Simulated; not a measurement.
CsTiS2:

```
Cs Ti S
1.0
     1.86508    1.07680    7.96478
    -1.86508    1.07680    7.96478
     0.00000   -2.15360    7.96478
Cs Ti S
1 1 2
Direct
  0.83316 0.83316 0.83316
  0.00248 0.00248 0.00248
  0.39182 0.39182 0.39182
  0.61254 0.61254 0.61254
```

The cell comes from a database or a generator and needn't be the stable form of this composition.

Base run:

```yaml
Program: an electronic-structure code
Functional: PBE
Potentials_or_basis: built-in PAW
Cutoff: 420 eV
Density_cutoff: 1680 eV
k_mesh: 8 × 8 × 8
Occupations: fermi-dirac, width 0.05 eV
Spin: no spin polarisation
Hubbard_terms: Ti d U = 6 eV
```

Its results: band gap on the k mesh none (metal or under the smearing width); pressure 3.3 GPa; largest force 0.081 eV/Å.

**Question.** The run is repeated on the same cell with these changes: hubbard terms from Ti d U = 6 eV to Ti d U = 8 eV. What comes out?

**Answer.** Band gap on the k mesh none (metal or under the smearing width); pressure 4.8 GPa; largest force 0.290 eV/Å.

Caveats: U without spin polarisation on a metal has little footing; the density of states is complete only up to the lowest level of the last band computed.

Not every run made on this cell is shown here.

Time and hardware: of two timed runs behind this (inputs of 4 atoms), the shorter needed 20 s of wall time and the longer 21 s, on 2 threads of Intel Xeon Platinum 8488C (Sapphire Rapids). The hosts were shared with other jobs. The program was a development build.
